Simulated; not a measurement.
# SiC (Moissanite 6H) (P6_3mc): further runs

Aim: see how the results for SiC (Moissanite 6H) move with the level of theory and the settings. Levels: exchange-only PBE, PBE. Tasks: single point, equation of state, band structure.

Program: an electronic-structure code. These are calculated values, not measurements. Logs are shortened: lines on timing, memory, paths and dates and some standing lists are left out, and cuts for length are marked.

## (1) Starting point

It takes space group P6_3mc (No. 186, hexagonal). Conventional cell: a = 3.095 Å, b = 3.095 Å, c = 15.170 Å, α = 90.00°, β = 90.00°, γ = 120.00°. Si (site symmetry 3m) is surrounded by 4 C at 1.90 Å. Around Si (site symmetry 3m) lie 4 C at 1.90 Å. Si (site symmetry 3m) is surrounded by 4 C at 1.90 Å. C (site symmetry 3m) is surrounded by 4 Si at 1.90 Å. C (site symmetry 3m) is surrounded by 4 Si at 1.90 Å. C (site symmetry 3m) is surrounded by 4 Si at 1.90 Å.

## (2) Single point, exchange-only PBE, 9.86 Å³/atom (volume scaled by 0.94)

The input, input.yaml:

```yaml
crystal:
  lattice:
    - [3.0318190065, 0.0, 0.0]
    - [-1.5159095032, 2.6256322793, 0.0]
    - [0.0, 0.0, 14.8603212692]
  atoms:
    - { symbol: Si, position: [0.6666666667, 0.3333333333, 0.4583] }
    - { symbol: Si, position: [0.3333333333, 0.6666666667, 0.9583] }
    - { symbol: Si, position: [0.6666666667, 0.3333333333, 0.7917] }
    - { symbol: Si, position: [0.3333333333, 0.6666666667, 0.2917] }
    - { symbol: Si, position: [0.0, 0.0, 0.625] }
    - { symbol: Si, position: [0.0, 0.0, 0.125] }
    - { symbol: C, position: [0.6666666667, 0.3333333333, 0.3333] }
    - { symbol: C, position: [0.3333333333, 0.6666666667, 0.8333] }
    - { symbol: C, position: [0.6666666667, 0.3333333333, 0.6667] }
    - { symbol: C, position: [0.3333333333, 0.6666666667, 0.1667] }
    - { symbol: C, position: [0.0, 0.0, 0.5] }
    - { symbol: C, position: [0.0, 0.0, 0.0] }
hamiltonian:
  xc: { exchange: pbe, correlation: none }
  pseudopotentials: { kind: paw }
kpoints:
  mp_grid: { grid: [10, 10, 2] }
scf:
  occupations: { method: fermi_dirac, width: 0.05 }
output:
  forces: true
  stress: true
  eigenvalues: true
```

Potentials or basis: built-in PAW.

Run with:

```sh
$ dft run input.yaml --threads 2 --pin off --max-ram 5120MiB --backend cpu --events-out ev --progress --plain --runs-dir out
```

Log:

```text
Warning: RAYON_NUM_THREADS=2 ignored (pool sized by the plan → 2); use --threads N
Engine: dft, x86_64-unknown-linux-gnu
Pseudopotentials: kind: paw
Pseudopotential: Si, paw, valence charge 4, recommended cutoff 420 eV (normal), Si.paw
Pseudopotential: C, paw, valence charge 4, recommended cutoff 420 eV (normal), C.paw
Functional definition: unnamed
  exchange = pbe_x
  correlation = 0
Crystal: 12 atoms, lattice volume = 118.295 Å³
Basis set: ecut = 420 eV, 2293 PW (Γ), exchange–correlation on 48×48×200 points (8 copies of the dense FFT grid, shifted against one another)
Bands: 36, of which v1, the nominal top of the filled ones, is band 24 counted from 1 (23 counted from 0)
Symmetry: 12 space group operations
Space group: P63mc (ITA 186), of the structure as read, at distance tolerance 4.9e-5 Å
k-points: 28 of 200
Non-local potential: Si, projectors of the file, l = 0: 2, l = 1: 2, l = 2: 2
Non-local potential: C, projectors of the file, l = 0: 2, l = 1: 2, l = 2: 1
PAW form: soft (Blöchl's): semilocal exchange-correlation on the pseudo side does not see the compensation charge
PAW frozen core: Si, regenerated for the run's functional, and the local potential with it (the file was generated under x = pbe(κ = 0.804, μ = 0.2195149727645171), c = pbe(β = 0.06672455060314922))
PAW frozen core: C, regenerated for the run's functional, and the local potential with it (the file was generated under x = pbe(κ = 0.804, μ = 0.2195149727645171), c = pbe(β = 0.06672455060314922))
PAW one-centre angular grid: Si, 110 points (default); XC on 64 Gauss nodes
PAW one-centre angular grid: C, 110 points (default); XC on 64 Gauss nodes
Initial density: superposition of atomic densities (neutral atoms: chi_scale 0, normalization atom), corrected by the library's trained network
Initial wavefunctions: pseudopotential atomic-orbital guess
Functional: x = pbe(κ = 0.804, μ = 0.2195149727645171), c = none
SCF iter   1: F=—  HF=-5195.889243 eV  |F-HF|=—  |Δ(HF+E_count)|=         —  Δρ=1.21e-2  dr2=1.90e-1  ethr=1.77e-3  ⟨swp⟩=6.8  Hψ=5302  notcnv=0  defer=29
preconditioner: auto → none  [insulator: Δε(μ)=2.439 eV  Ē_g=12.502 eV  σ=0.050 eV  W_gap=1.00  n_scr=10 (ndim 8)  ℏωp=23.7 eV  f_vac=0.000  D(μ)=0.00/eV (n_scr^D=0)  ε∞_Penn≈4.6]
SCF iter   2: F=—  HF=-5195.830042 eV  |F-HF|=—  |Δ(HF+E_count)|=   5.92e-2  Δρ=2.49e-3  dr2=8.41e-3  ethr=3.96e-4  ⟨swp⟩=2.6  Hψ=1950  notcnv=0  defer=175
SCF iter   3: F=—  HF=-5195.828309 eV  |F-HF|=—  |Δ(HF+E_count)|=   1.73e-3  Δρ=6.30e-4  dr2=4.65e-4  ethr=1.75e-5  ⟨swp⟩=2.3  Hψ=1523  notcnv=0  defer=69
automatic band count: iteration 3 solves 32 bands in place of 36: the levels show a gap, and the empty bands left out lie too high to hold charge; the band table lists the bands solved (type scf.n_extra_bands for more)
SCF iter   4: F=—  HF=-5195.828394 eV  |F-HF|=—  |Δ(HF+E_count)|=   8.47e-5  Δρ=1.13e-4  dr2=3.27e-5  ethr=9.68e-7  ⟨swp⟩=2.0  Hψ=1323  notcnv=0  defer=69
SCF iter   5: F=—  HF=-5195.828398 eV  |F-HF|=—  |Δ(HF+E_count)|=   4.17e-6  Δρ=5.65e-5  dr2=2.15e-6  ethr=6.82e-8  ⟨swp⟩=2.0  Hψ=1325  notcnv=0  defer=69
SCF iter   6: F=-5195.828402 eV  HF=-5195.828402 eV  |F-HF|=8.00e-8  |Δ(HF+E_count)|=   3.82e-6  Δρ=9.64e-6  dr2=6.38e-8  ethr=2.08e-10  ⟨swp⟩=8.4  Hψ=4840  notcnv=0
SCF 1 converged in 6 iterations: F = -5195.828402 eV  dr2 = 6.38e-8
SCF converged after 6 iterations
Free energy (F): -5195.828402 eV
Harris-Foulkes:  -5195.828402 eV  (|F-HF|=8.00e-8)
Internal energy: -5195.828402 eV  (E = F + TS)
E sigma→0 (E₀):  -5195.828402 eV
Fermi energy:    12.839732 eV
--- Per-component energies (eV) ---
  E_band       = 273.045737
  E_kinetic    = 837.989726
  E_local      = -627.471567  (includes V_loc(G=0)·N_el)
  E_nonlocal   = 320.355346
  E_hartree    = 197.363489
  E_xc         = -574.743626
  E_vxc        = -593.882555  (∫ρ·V_xc dr)
  E_paw        = -3613.898466  (= ΣΔE_a)
  E_vpaw       = -58.671760  (= ΣTr[D̂ρ^β])
  E_aug_tail   = 0.000081  (compensation charges beyond the density's cutoff)
  E_ewald      = -1735.607807
  E_core_change = 0.184423  (= ΣΔE_core)
  E_smearing   = -0.000000  (= −TS)
  E_closure    = 0.000000  (closes the sum)
  Σ components = -5195.828402   (vs F -5195.828402, Δ=0.00e0)
--- Forces (eV/Å), atoms counted from 1 ---
  atom   1  Si    -0.00000000    -0.00000000     0.05072231
  atom   2  Si     0.00000000    -0.00000000     0.05072231
  atom   3  Si     0.00000000     0.00000000     0.02810276
  atom   4  Si    -0.00000000     0.00000000     0.02810276
  atom   5  Si     0.00000000     0.00000000     0.04017486
  atom   6  Si    -0.00000000    -0.00000000     0.04017486
  atom   7  C      0.00000000     0.00000000    -0.01584232
  atom   8  C     -0.00000000    -0.00000000    -0.01584232
  atom   9  C     -0.00000000    -0.00000000     0.04763486
  atom  10  C      0.00000000     0.00000000     0.04763486
  atom  11  C      0.00000000    -0.00000000    -0.15082186
  atom  12  C      0.00000000     0.00000000    -0.15082186
  max |Σ_I F_I| component: 5.88e-5 eV/Å
--- Stress (GPa, compression-positive) ---
       32.330192      -0.000000       0.000000
        0.000000      32.330192       0.000000
        0.000000       0.000000      33.285487
  P = ⅓ Tr σ = 32.6486 GPa (326.486 kbar)
--- Band table (eV; the first three rows and the last of 28) ---
  k-point 0: bands = ["-4.0289", "-3.4959", "-3.4481", "-1.9118", "-1.8771", "-0.3323", "2.9843", "5.4009", "5.4378", "9.2775", "9.2998", "10.5258", "10.5258", "10.7118", "10.7118", "10.8284", "10.8284", "11.2903", "11.2903", "11.3849", "11.3849", "11.6357", "11.6802", "11.6802", "17.4475", "17.6175", "18.0418", "18.5540", "18.7818", "18.9652", "18.9921", "18.9921"]
  k-point 1: bands = ["-3.8889", "-3.8889", "-2.7939", "-2.7939", "-0.9004", "-0.9004", "3.7748", "3.7748", "7.3424", "7.3424", "10.5854", "10.5854", "10.5854", "10.5854", "10.9275", "10.9275", "11.0402", "11.0402", "11.0402", "11.0402", "11.5851", "11.5851", "11.5851", "11.5851", "17.5145", "17.5145", "18.2714", "18.2714", "19.0846", "19.0846", "19.0855", "19.0855"]
  k-point 2: bands = ["-3.8502", "-3.3198", "-3.2715", "-1.7448", "-1.7096", "-0.1828", "3.1480", "5.5155", "5.5521", "9.1834", "9.2208", "9.5972", "9.9091", "10.0090", "10.1939", "10.4514", "10.5362", "10.6825", "10.7747", "11.0844", "11.1540", "11.2267", "11.5275", "11.6102", "17.6155", "17.8834", "18.0084", "18.5264", "18.6982", "18.8538", "19.1468", "19.1943"]
  k-point 27: bands = ["0.2087", "0.2087", "0.7125", "0.7125", "1.0542", "1.0542", "4.1037", "4.1037", "4.4403", "4.4403", "4.8250", "4.8250", "5.9127", "5.9127", "6.5862", "6.5862", "7.0615", "7.0615", "8.3082", "8.3082", "9.2466", "9.2466", "9.4932", "9.4932", "15.6902", "15.6902", "16.3138", "16.3138", "17.8247", "17.8247", "19.2886", "19.2886"]
```

It took 3 s on 2 threads of Intel Xeon Platinum 8488C (Sapphire Rapids), shared host; peak memory 0.45 GiB.

What came out:

```yaml
Free_energy: -5195.8284 eV
Pressure: 32.6 GPa
Largest_force: 0.151 eV/Å
Band_gap_on_the_k_mesh: 2.32 eV, indirect (least direct gap 3.41 eV)
```

Caveat: the pressure holds a Pulay correction of +0.3 GPa for the finite cutoff; the PAW data sets come from PBE, with cores solved anew for the run's functional, which leaves a small shift of forces and pressure.

## (3) Single point, exchange-only PBE, 10.07 Å³/atom (volume scaled by 0.96)

Changes to input.yaml since step 2:

```diff
@@ -2,5 +2,5 @@
   lattice:
-    - [3.0318190065, 0.0, 0.0]
-    - [-1.5159095032, 2.6256322793, 0.0]
-    - [0.0, 0.0, 14.8603212692]
+    - [3.053170548, 0.0, 0.0]
+    - [-1.526585274, 2.6441232567, 0.0]
+    - [0.0, 0.0, 14.964974867]
   atoms:
```

Potentials or basis: built-in PAW.

Run with:

```sh
$ dft run input.yaml --threads 2 --pin off --max-ram 5120MiB --backend cpu --events-out ev --progress --plain --runs-dir out
```

Run time: 3.2 s. Hardware: 2 threads of Intel Xeon Platinum 8488C (Sapphire Rapids), shared host; peak memory 0.45 GiB.

It converged, with:

```yaml
Free_energy: -5196.2942 eV
Pressure: 26.8 GPa
Largest_force: 0.147 eV/Å
Band_gap_on_the_k_mesh: 2.32 eV, indirect (least direct gap 3.41 eV)
```

Caveat: the pressure holds a Pulay correction of +0.3 GPa for the finite cutoff; the PAW data sets come from PBE, with cores solved anew for the run's functional, which leaves a small shift of forces and pressure.

## (4) Single point, exchange-only PBE, 10.28 Å³/atom (volume scaled by 0.98)

Changes to input.yaml since step 3:

```diff
@@ -2,5 +2,5 @@
   lattice:
-    - [3.053170548, 0.0, 0.0]
-    - [-1.526585274, 2.6441232567, 0.0]
-    - [0.0, 0.0, 14.964974867]
+    - [3.074227562, 0.0, 0.0]
+    - [-1.537113781, 2.6623591657, 0.0]
+    - [0.0, 0.0, 15.0681848517]
   atoms:
@@ -29 +29,5 @@
   eigenvalues: true
+  write_density: true
+  write_potential: true
+  elf: true
+  volumetric_format: npy
```

Run with:

```sh
$ dft run input.yaml --threads 2 --pin off --max-ram 5120MiB --backend cpu --events-out ev --progress --plain --runs-dir out
```

Run time: 4.5 s. Hardware: 2 threads of Intel Xeon Platinum 8488C (Sapphire Rapids), shared host; peak memory 0.47 GiB.

Results (log left out):

* Free energy: -5196.6720 eV
* Pressure: 21.4 GPa
* Largest force: 0.143 eV/Å
* Band gap on the k mesh: 2.32 eV, indirect (least direct gap 3.41 eV)

Caveat: the pressure holds a Pulay correction of +0.3 GPa for the finite cutoff; the PAW data sets come from PBE, with cores solved anew for the run's functional, which leaves a small shift of forces and pressure.

## (5) Single point, exchange-only PBE, 10.49 Å³/atom

Changes to input.yaml since step 4:

```diff
@@ -2,5 +2,5 @@
   lattice:
-    - [3.074227562, 0.0, 0.0]
-    - [-1.537113781, 2.6623591657, 0.0]
-    - [0.0, 0.0, 15.0681848517]
+    - [3.095, 0.0, 0.0]
+    - [-1.5475, 2.6803486247, 0.0]
+    - [0.0, 0.0, 15.17]
   atoms:
```

Run with:

```sh
$ dft run input.yaml --threads 2 --pin off --max-ram 5120MiB --backend cpu --events-out ev --progress --plain --runs-dir out
```

Wall time 4.5 s (2 threads of Intel Xeon Platinum 8488C (Sapphire Rapids), shared host); peak memory 0.48 GiB.

Results (log left out):

| Item | Value |
| --- | --- |
| Free energy | -5196.9699 eV |
| Pressure | 16.6 GPa |
| Largest force | 0.140 eV/Å |
| Band gap on the k mesh | 2.33 eV, indirect (least direct gap 3.41 eV) |

Caveat: the pressure holds a Pulay correction of +0.3 GPa for the finite cutoff; the PAW data sets come from PBE, with cores solved anew for the run's functional, which leaves a small shift of forces and pressure.

## (6) Single point, exchange-only PBE, 10.70 Å³/atom (volume scaled by 1.02)

Changes to input.yaml since step 5:

```diff
@@ -2,5 +2,5 @@
   lattice:
-    - [3.095, 0.0, 0.0]
-    - [-1.5475, 2.6803486247, 0.0]
-    - [0.0, 0.0, 15.17]
+    - [3.1154972861, 0.0, 0.0]
+    - [-1.557748643, 2.6980997952, 0.0]
+    - [0.0, 0.0, 15.270466504]
   atoms:
@@ -29,5 +29 @@
   eigenvalues: true
-  write_density: true
-  write_potential: true
-  elf: true
-  volumetric_format: npy
```

Potentials or basis: built-in PAW.

Run with:

```sh
$ dft run input.yaml --threads 2 --pin off --max-ram 5120MiB --backend cpu --events-out ev --progress --plain --runs-dir out
```

It took 3.5 s on 2 threads of Intel Xeon Platinum 8488C (Sapphire Rapids), shared host; peak memory 0.46 GiB.

The run converged. Its results:

- Free energy: -5197.1945 eV
- Pressure: 12.1 GPa
- Largest force: 0.137 eV/Å
- Band gap on the k mesh: 2.33 eV, indirect (least direct gap 3.40 eV)

Caveat: the pressure holds a Pulay correction of +0.3 GPa for the finite cutoff; the PAW data sets come from PBE, with cores solved anew for the run's functional, which leaves a small shift of forces and pressure.

## (7) Single point, exchange-only PBE, 10.91 Å³/atom (volume scaled by 1.04)

Changes to input.yaml since step 6:

```diff
@@ -2,5 +2,5 @@
   lattice:
-    - [3.1154972861, 0.0, 0.0]
-    - [-1.557748643, 2.6980997952, 0.0]
-    - [0.0, 0.0, 15.270466504]
+    - [3.1357283548, 0.0, 0.0]
+    - [-1.5678641774, 2.7156204146, 0.0]
+    - [0.0, 0.0, 15.369628156]
   atoms:
```

Run with:

```sh
$ dft run input.yaml --threads 2 --pin off --max-ram 5120MiB --backend cpu --events-out ev --progress --plain --runs-dir out
```

Run time: 3.6 s. Hardware: 2 threads of Intel Xeon Platinum 8488C (Sapphire Rapids), shared host; peak memory 0.47 GiB.

It converged, with:

```
Free energy            : -5197.3529 eV
Pressure               : 8.1 GPa
Largest force          : 0.134 eV/Å
Band gap on the k mesh : 2.33 eV, indirect (least direct gap 3.40 eV)
```

Caveat: the pressure holds a Pulay correction of +0.3 GPa for the finite cutoff; the PAW data sets come from PBE, with cores solved anew for the run's functional, which leaves a small shift of forces and pressure.

## (8) Single point, exchange-only PBE, 11.12 Å³/atom (volume scaled by 1.06)

Changes to input.yaml since step 7:

```diff
@@ -2,5 +2,5 @@
   lattice:
-    - [3.1357283548, 0.0, 0.0]
-    - [-1.5678641774, 2.7156204146, 0.0]
-    - [0.0, 0.0, 15.369628156]
+    - [3.1557016854, 0.0, 0.0]
+    - [-1.5778508427, 2.7329178263, 0.0]
+    - [0.0, 0.0, 15.4675265161]
   atoms:
```

Run with:

```sh
$ dft run input.yaml --threads 2 --pin off --max-ram 5120MiB --backend cpu --events-out ev --progress --plain --runs-dir out
```

It took 3.5 s on 2 threads of Intel Xeon Platinum 8488C (Sapphire Rapids), shared host; peak memory 0.47 GiB.

The run converged. Its results:

```yaml
Free_energy: -5197.4507 eV
Pressure: 4.4 GPa
Largest_force: 0.131 eV/Å
Band_gap_on_the_k_mesh: 2.33 eV, indirect (least direct gap 3.39 eV)
```

Caveat: the pressure holds a Pulay correction of +0.3 GPa for the finite cutoff; the PAW data sets come from PBE, with cores solved anew for the run's functional, which leaves a small shift of forces and pressure.

## (9) Equation of state, exchange-only PBE

Potentials or basis: built-in PAW.

No new run: the results of the series are fitted here.

What came out:

```
Equilibrium volume                        : 11.40 Å³/atom (rough: see the caveat)
Bulk modulus at fixed shape and positions : 169 GPa (rough)
```

Energy against volume, from the lowest point:
```csv
volume (Å³/atom),energy (meV/atom)
9.858,135.19
10.068,96.37
10.277,64.89
10.487,40.07
10.697,21.35
10.907,8.15
11.116,0.00
```

Caveat: the potentials were made for another functional, which shifts forces and pressure; the minimum lies near or beyond the end of the volumes run; the cell was scaled at fixed shape and fractional positions, which overstates the stiffness of a crystal with free parameters, most of all of layers and chains.

[end of part 1 of 2]
